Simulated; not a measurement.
An input (plane waves, PAW) for CrI2 that has something wrong with it:

```yaml
crystal:
  lattice:
    - [2.0866424737, -3.5045444406, 0.0]
    - [2.0866424737, 3.5045444406, 0.0]
    - [0.0, 0.0, 14.8304307435]
  atoms:
    - { symbol: Cr, position: [0.3360471575, 0.6639528425, 0.8796004342], spin: 4.0 }
    - { symbol: Cr, position: [0.6639528425, 0.3360471575, 0.3796004342], spin: 4.0 }
    - { symbol: I, position: [0.6610653192, 0.3389346808, 0.7708653912] }
    - { symbol: I, position: [0.3389346808, 0.6610653192, 0.2708653912] }
    - { symbol: I, position: [0.9888981209, 0.0111018791, 0.4885341747] }
    - { symbol: I, position: [0.0111018791, 0.9888981209, -0.0114658253] }
basis:
  ecutwfc: 420
  ecutrho_ratio: 4
kpoints:
  mp_grid: { grid: [8, 8, 2] }
hamiltonian:
  xc: pbe
  hubbard: { sites: [{ species: Cr, l: f, u_eff: 4.0 }] }
scf:
  occupations: { method: gaussian, width: 0.05 }
  max_iter: 75
output:
  forces: true
  stress: true
magnetization:
  spin_polarized: true
```

Launched as:
```sh
dft run input.yaml --threads 4 --pin off --max-ram 7168MiB --backend cpu --events-out ev --progress --plain --runs-dir out
```

What is wrong with it?

A U on a shell that isn't there. Against the sound input: hamiltonian.hubbard: {"sites": [{"species": "Cr", "l": "f", "u_eff": 4.0}]} (the cap on iterations is only a precaution).

What the program printed:

```
Error: inconsistent input (hamiltonian.hubbard.sites[].l, hamiltonian.hubbard.sites[].shell): the file of Cr doesn't list 4f, and it can't be added: PBE doesn't bind the shell 4f of the free atom, whose level lies at +1.05 eV. Type an atom or ion with it (hamiltonian.pseudopotentials.projection_atoms), take another file or name another shell
```

The input was refused before any iteration. Run time: 0.08 s on 4 threads of Intel(R) Xeon(R) 6975P-C (Granite Rapids), with other jobs on the host, peak memory 0.097 GiB. The run before the change (PBE, 420 eV, 8×8×2 mesh) gave:

```tsv
run	P (GPa)	gap on the mesh (eV)	cell moment (μB)	largest force component (eV/Å)
sound	0.0	metal	8.00	0.001
```

The two runs also differ in their start: the sound one had the moments 4.03, 4.03, 0.00, 0.00, 0.00, 0.00 μB typed, and went on from the state of an earlier run.

The chain of runs began from a cell as deposited in COD, expanded in volume. The relaxation kept the space group but changed the cell's proportions, one axis by 10 % at equal volume, so the results may not describe the measured structure. The database's entry of this formula in the relaxed cell's space group, Cmc2_1, has axes of 3.915 × 7.560 × 13.553 Å and 33.43 Å³/atom (1973), the relaxed one 4.173 × 7.009 × 14.830 Å and 36.15.

Of that run: The run wasn't fully tested for a lower electronic state. The structure is built of weakly bound layers, and this functional has no dispersion term, so their spacing and all that hangs on it (volume, the soft elastic constants, low modes, dielectric constants) are poorly given. Compounds of this kind are often insulators, Mott or charge-transfer ones with an open 3d shell, so the metal found may come from the functional, which lacks a U or exact exchange, or from the structure.
